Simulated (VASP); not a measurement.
# HfS₂, electron localisation function: which settings are enough?

HfS₂, P-3m1 (no. 164), 3 atoms in the cell. PBEsol, electron localisation function; PAW potentials Hf_pv, S (PBE set). VASP 6.6.1.

Wanted: ELF midway between neighbours within 0.01; largest ELF farther than 0.7 Å from a nucleus within 0.02.

ELF midway between neighbours: taken midway between the nearest atoms of each pair of elements, bonded or not: Hf-S (2.54 Å), S-S (3.55 Å), Hf-Hf (3.64 Å). Largest ELF farther than 0.7 Å from a nucleus: the largest value farther than 0.7 Å from every nucleus, which can lie in a semicore shell.

POSCAR:
```
HfS2
1.0
    3.6396641800      0.0000000000      0.0000000000
   -1.8198320900      3.1520416411      0.0000000000
    0.0000000000      0.0000000000      6.0555624700
Hf S
1 2
Direct
    0.0000000000      0.0000000000      0.0000000000
    0.3333333333      0.6666666667      0.2360479500
    0.6666666667      0.3333333333      0.7639520500
```

The series start from Cutoff ENCUT (eV): 500; k mesh: 6 × 6 × 3; PREC: Accurate; SCF threshold EDIFF (eV): 1e-6; LREAL: no. Each series keeps the choices made before it, and each single choice may use up half of a tolerance.

## Cutoff ENCUT (eV)

| Cutoff ENCUT (eV) | ELF midway between neighbours, largest deviation | Largest ELF farther than 0.7 Å from a nucleus | SCF iterations | Time (s) |
|---|---|---|---|---|
| 250 | 0.010 | 0.918 | 14 | 5.1 |
| 300 | 0.003 | 0.916 | 14 | 6.5 |
| 350 | 0.003 | 0.917 | 14 | 7.2 |
| 400 | 0.002 | 0.917 | 14 | 7.3 |
| 500 | 0.003 | 0.917 | 14 | 11 |
| 600 | 0.001 | 0.917 | 14 | 11 |
| 750 (reference) | 0.000 | 0.917 | 14 | 19 |

Chosen: 300, the loosest value from which every tighter one stays within half of the tolerance.

## k mesh

| k mesh | ELF midway between neighbours, largest deviation | Largest ELF farther than 0.7 Å from a nucleus | SCF iterations | Time (s) |
|---|---|---|---|---|
| 3 × 3 × 2 | 0.007 | 0.910 | 14 | 3.5 |
| 4 × 4 × 2 | 0.003 | 0.914 | 14 | 4.0 |
| 5 × 5 × 3 | 0.001 | 0.915 | 14 | 5.2 |
| 6 × 6 × 3 | 0.001 | 0.916 | 14 | 6.5 |
| 8 × 8 × 4 | 0.000 | 0.916 | 14 | 10 |
| 10 × 10 × 5 | 0.000 | 0.916 | 14 | 14 |
| 12 × 12 × 7 (reference) | 0.000 | 0.916 | 14 | 27 |

Chosen: 4 × 4 × 2.

## PREC

| PREC | ELF midway between neighbours, largest deviation | Largest ELF farther than 0.7 Å from a nucleus | SCF iterations | Time (s) |
|---|---|---|---|---|
| Normal | 0.008 | 0.912 | 14 | 3.3 |
| Accurate (reference) | 0.000 | 0.914 | 14 | 4.0 |

Chosen: Accurate; the one before it in the list is off by more than half of the tolerance.

## SCF threshold EDIFF (eV)

| SCF threshold EDIFF (eV) | ELF midway between neighbours, largest deviation | Largest ELF farther than 0.7 Å from a nucleus | SCF iterations | Time (s) |
|---|---|---|---|---|
| 0.001 | 0.000 | 0.914 | 10 | 3.4 |
| 0.0001 | 0.000 | 0.914 | 11 | 3.8 |
| 1e-5 | 0.000 | 0.914 | 12 | 3.2 |
| 1e-6 | 0.000 | 0.914 | 14 | 4.0 |
| 1e-7 (reference) | 0.000 | 0.914 | 15 | 4.2 |

Chosen: 0.001.

## LREAL

| LREAL | ELF midway between neighbours, largest deviation | Largest ELF farther than 0.7 Å from a nucleus | SCF iterations | Time (s) |
|---|---|---|---|---|
| no | 0.000 | 0.914 | 10 | 3.4 |
| Auto | 0.000 | 0.914 | 10 | 4.8 |

Chosen: no; no other choice that stays within half of the tolerance saves 30 % of the time.

## All choices together

| Input | ELF midway between neighbours, largest deviation | Largest ELF farther than 0.7 Å from a nucleus | Time (s) |
|---|---|---|---|
| program defaults, k points 0.5 per Å apart (naive) | 0.022 | 0.916 | 1.8 |
| chosen settings | 0.006 | 0.914 | 3.4 |
| reference settings throughout | 0.000 | 0.918 | 119 |

The tolerance is met.

Values of the reference run: ELF midway between neighbours: 0.4506, 0.2215, 0.2215.

## The input

INCAR:
```
ALGO     = Normal         # electronic algorithm
EDIFF    = 0.001          # SCF threshold, eV
ENCUT    = 300            # plane-wave cutoff, eV
GGA      = PS             # functional
ISMEAR   = 0              # smearing method
LASPH    = T              # aspherical terms in the spheres
LCHARG   = F              # write CHGCAR
LELF     = T              # ELF
LMAXMIX  = 4              # l up to which the mixer works
LREAL    = F              # projectors in reciprocal space
LWAVE    = F              # write WAVECAR
NBANDS   = 18             # bands
NELM     = 120            # most SCF steps
NPAR     = 1            
PREC     = Accurate       # precision mode
SIGMA    = 0.02           # smearing width, eV
```

KPOINTS:
```
Automatic mesh
0
Gamma
  4 4 2
  0 0 0
```

Commands:
```
cat potpaw_PBE.64/Hf_pv/POTCAR potpaw_PBE.64/S/POTCAR > POTCAR
mpirun -np 4 vasp_std > vasp.out
```

The chosen input took VASP 6.6.1 3.4 s on 4 cores (Intel Xeon Platinum 8488C (Sapphire Rapids)), a shared host.

## An input that fails: ELF asked with k-point parallelism

VASP's message: ELF: KPAR>1 not implemented, sorry.

Changes against the starting input:
```
+ KPAR = 2
```
